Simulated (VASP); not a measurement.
**LaP: relaxation of cell and atoms with PBEsol+rVV10**

LaP:

```xyz
2
Lattice="0.0000 3.0125 3.0125 3.0125 0.0000 3.0125 3.0125 3.0125 0.0000" Properties=species:S:1:pos:R:3 pbc="T T T"
La    0.0000    0.0000    0.0000
P     3.0125    3.0125    3.0125
```

```yaml
Program: VASP 6.6.1
Task: relaxation of cell and atoms
Functional: PBEsol
Dispersion: rVV10
Potentials_or_basis: VASP PAW PBE potentials, release 64 (La, P)
Cutoff: 600 eV
k_mesh: 8 × 8 × 8
Occupations: fermi-dirac, width 0.05 eV
Spin: no spin polarisation
Further_INCAR_settings: ALGO = Normal; EDIFF = 1e-07; IBRION = 2; EDIFFG = -0.01; NSW = 60; ISIF = 3
```

- Relaxed volume: 26.58 Å³/atom
- Relaxed cell: a = 4.221 Å, b = 4.221 Å, c = 4.221 Å, α = 60.00°, β = 60.00°, γ = 60.00°
- Space group after relaxing (to 0.05 Å): Fm-3m (No. 225)
- Energy gained by relaxing: 5.0 meV/atom
- Ionic steps: 3
- Pressure after relaxing: 0.0 GPa
- Band gap on the k mesh: none (metal or under the smearing width)

The path:
```
step  energy change (eV)  largest force (eV/Å)  pressure (GPa)  volume (Å³)
   1              0.0000                0.0000           -2.07        54.68
   2             -0.0028                0.0000            1.92        51.93
   3             -0.0100                0.0000           -0.01        53.17
```

Final structure:
```yaml
crystal:
  lattice:
    - [0.00000, 2.98446, 2.98446]
    - [2.98446, 0.00000, 2.98446]
    - [2.98446, 2.98446, 0.00000]
  atoms:
    - { symbol: La, position: [0.00000, 0.00000, 0.00000] }
    - { symbol: P, position: [0.50000, 0.50000, 0.50000] }
```

Levels at points of the mesh, in eV from the Fermi level:
| k point | band 6 | band 7 | band 8 | band 9 | band 10 | band 11 |
| --- | --- | --- | --- | --- | --- | --- |
| (0.00, 0.00, 0.00) | 0.13 | 0.13 | 0.13 | 1.74 | 1.74 | 1.74 |
| (0.50, 0.00, 0.00) | -3.15 | -1.72 | -1.72 | 2.62 | 2.99 | 2.99 |
| (0.50, 0.50, 0.00) | -0.84 | -0.22 | -0.06 | -0.06 | 3.15 | 3.19 |

Wall time 3.6 min on 1 thread of Intel(R) Xeon(R) 6975P-C (Granite Rapids) (shared host), peak memory 0.37 GiB.

Caveat: the PAW data sets were made with another functional, which shifts forces and pressure a little; pairwise dispersion overbinds metals, which lowers pressure and volume. The run has no spin-orbit coupling, so splittings on La are missing.
